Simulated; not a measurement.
Mg2TiO4: field gradients at two levels of theory

Cell: a computed structure from the Materials Project (it need not be an observed phase).

```cif
data_Mg2TiO4
_symmetry_space_group_name_H-M 'Imma'
_symmetry_Int_Tables_number 74
_cell_length_a 6.0108
_cell_length_b 6.0305
_cell_length_c 8.5331
_cell_angle_alpha 90.000
_cell_angle_beta 90.000
_cell_angle_gamma 90.000
loop_
_atom_site_label
_atom_site_type_symbol
_atom_site_symmetry_multiplicity
_atom_site_Wyckoff_symbol
_atom_site_fract_x
_atom_site_fract_y
_atom_site_fract_z
Mg1 Mg 4 e 0.0000 0.2500 0.1358
Mg2 Mg 4 d 0.2500 0.7500 0.2500
Ti Ti 4 b 0.5000 0.5000 0.0000
O7 O 8 i 0.7759 0.7500 0.4985
O9 O 8 h 0.0000 0.5150 0.2726
```

One atom of each set is listed; the run and its k-mesh use a cell of 14 atoms with edges of 6.03, 6.03, 6.03 Å.

First run. Level of theory: DFT, PBE, plane waves and PAW, scalar-relativistic, 420 eV cutoff, Γ-centred 5×5×5 k-points, Fermi–Dirac smearing 0.02 eV.

```tsv
site	V_zz (10²¹ V/m²)	η
Mg1	0.45	0.74
Mg2	1.02	0.45
Ti	-5.87	0.34
O7	-2.77	0.22
O9	0.79	0.17
```

Second run. The same atoms and settings, except that the functional is r2SCAN and the cutoff is 500 eV.

(1) Given the first result, estimate the second.

## Answers

(1) 

```csv
site,V_zz,η,change of V_zz
Mg1,0.48,0.72,+0.03
Mg2,1.06,0.41,+0.04
Ti,-5.79,0.35,+0.08
O7,-2.95,0.14,-0.18
O9,0.93,0.08,+0.14
```

The largest change of V_zz is on O7, from -2.77 to -2.95. In per cent, |V_zz| changes by +4 on Mg, -1 on Ti, +6 to +18 on O (all sites that start above 0.5).

For the second run: At this cell the r2SCAN pressure is -5 GPa, so with r2SCAN the cell would shrink if it were relaxed. The entry's cell may itself be off.

Cost: of two timed runs behind this (inputs of 14 atoms), the shorter needed 11 s of wall time and the longer 24 s, on one thread of Intel Xeon 6975P-C (Granite Rapids). Launch command: `dft run input.yaml --threads 1 --pin off --max-ram 2560MiB --backend cpu --events-out ev --progress --plain --runs-dir out`. The hosts were shared, so the times are rough. The program was a development build.
